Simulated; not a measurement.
EuSi:

```
Eu Si
1.0
     2.30182   -5.54670    0.00000
     2.30182    5.54670    0.00000
     0.00000    0.00000    3.94655
Eu Si
2 2
Direct
  0.85819 0.14181 0.25000
  0.14181 0.85819 0.75000
  0.56507 0.43493 0.25000
  0.43493 0.56507 0.75000
```

The cell comes from a database or a generator and needn't be the stable form of this composition.

| Quantity | Value |
| --- | --- |
| Program | unnamed code |
| Task | single point |
| Functional | PBE |
| Potentials or basis | built-in PAW |
| Cutoff | 420 eV (not typed: the program's choice for these potentials) |
| k mesh | 6 × 6 × 7 |
| Occupations | fermi-dirac, width 0.05 eV |
| Spin | collinear spin, ferromagnetic start |
| Starting moments | [7.0, 7.0, 0.0, 0.0] μB |

On this cell: pressure -0.9 GPa; largest force 0.161 eV/Å; net moment 14.22 μB per cell; site moments Eu +6.76; Si -0.04 μB; band gap on the k mesh none (metal or under the smearing width).

The same run follows on a disturbed copy (atoms moved at random, drawn with an rms of 0.05 Å):

```
CELL_PARAMETERS angstrom
2.30182 -5.54670 0.00000
2.30182 5.54670 0.00000
0.00000 0.00000 3.94655
ATOMIC_POSITIONS crystal
Eu 0.86361 0.14528 0.25415
Eu 0.13985 0.85618 0.74760
Si 0.56488 0.43743 0.26631
Si 0.44285 0.57140 0.74727
```

What changes?

The energy (extrapolated to zero smearing) moves by +7.9 meV/atom; pressure -0.7 GPa; largest force 0.741 eV/Å; net moment 14.21 μB per cell; site moments Eu +6.75; Si -0.04 μB; band gap on the k mesh none (metal or under the smearing width).

Forces in eV/Å, atoms in the order of the input:
```
Eu  -0.011 -0.004 -0.070
Eu   0.107  0.038  0.196
Si  -0.019 -0.373 -0.640
Si  -0.076  0.339  0.514
```

Stress tensor (GPa, compression positive):
```
-1.51 -0.14  0.03
-0.14 -0.46  0.76
 0.03  0.76 -0.07
```

Caveats: spin-orbit coupling is left out, which moves the levels of the heavy elements; without U or exact exchange the f levels are misplaced, which can close gaps and shift moments and volumes.

Of two timed runs behind this (PBE single point; inputs of 4 atoms), the shorter took 32 s of wall time and the longer 4.2 min, on 2 threads of Arm Neoverse N1. Launch command: `dft run input.yaml --threads 2 --pin off --max-ram 5120MiB --backend cpu --events-out ev --progress --plain --runs-dir out`. The hosts were shared, so the times are rough. The program was a development build.
